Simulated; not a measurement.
Working through a conversion between chain and input file of KFe₂S₂, space group I4/mmm

With the program, Python API.

Typed at the interpreter:
```pycon
>>> from pathlib import Path
>>> import dft as az
>>> cell = (
...     az.Lattice.of([-1.823364, 1.823364, 6.32506], [1.823364, -1.823364, 6.32506], [1.823364, 1.823364, -6.32506])
...     .atom("K", [0.0, 0.0, 0.0])
...     .atom("Fe", [0.75, 0.25, 0.5], moment=3.5)
...     .atom("Fe", [0.25, 0.75, 0.5], moment=-3.5)
...     .atom("S", [0.657742, 0.657742, 0.0])
...     .atom("S", [0.342258, 0.342258, 0.0])
... )
>>> base = (
...     cell.calculation()
...     .kpoints(9)
...     .occupations("fermi_dirac", width=0.1)
...     .hubbard("Fe", "d", u_eff=4.5)
...     .spin("collinear")
...     .functional("r2SCAN")
...     .phonons("fd", supercell=2, temperatures=(0, 800, 100))
... )
>>> Path("written.yaml").write_text(base.to_yaml())
749
>>> back = az.Calculation.from_yaml("written.yaml")
>>> print(back.to_python())
(
    az.Lattice.of(((-1.823364, 1.823364, 6.32506), (1.823364, -1.823364, 6.32506), (1.823364, 1.823364, -6.32506)))
    .atom("K", (0.0, 0.0, 0.0))
    .atom("Fe", (0.75, 0.25, 0.5), moment=3.5)
    .atom("Fe", (0.25, 0.75, 0.5), moment=-3.5)
    .atom("S", (0.657742, 0.657742, 0.0))
    .atom("S", (0.342258, 0.342258, 0.0))
    .calculation()
    .kpoints(9, 9, 9)
    .functional("r2scan")
    .hubbard("Fe", "d", u_eff=4.5)
    .spin("collinear")
    .occupations(method="fermi_dirac", width=0.1)
    .phonons(method="fd", supercell=(2, 2, 2), temperatures=(0.0, 800.0, 100.0))
)
>>> print("same input:", back.to_yaml() == base.to_yaml())
same input: True
```

`written.yaml`, as written:
```yaml
crystal:
  lattice:
    - [-1.823364, 1.823364, 6.32506]
    - [1.823364, -1.823364, 6.32506]
    - [1.823364, 1.823364, -6.32506]
  atoms:
    - { symbol: K, position: [0.0, 0.0, 0.0] }
    - { symbol: Fe, position: [0.75, 0.25, 0.5], spin: 3.5 }
    - { symbol: Fe, position: [0.25, 0.75, 0.5], spin: -3.5 }
    - { symbol: S, position: [0.657742, 0.657742, 0.0] }
    - { symbol: S, position: [0.342258, 0.342258, 0.0] }
kpoints:
  mp_grid:
    grid: [9, 9, 9]
hamiltonian:
  xc: r2scan
  hubbard:
    - { species: Fe, l: d, u_eff: 4.5 }
magnetization:
  spin_polarized: true
scf:
  occupations:
    method: fermi_dirac
    width: 0.1
phonons:
  method: fd
  supercell: [2, 2, 2]
  temperatures:
    t_min: 0.0
    t_max: 800.0
    t_step: 100.0
```

The input is only written out: it wasn't run, and its settings aren't tested. The structure comes from a database and needn't be a stable phase.

The run behind this (5 atoms in its input) took 0.3 s of wall time on one thread of AMD EPYC 9R45 (Zen 5). The host was shared with other jobs. The program was a development build.
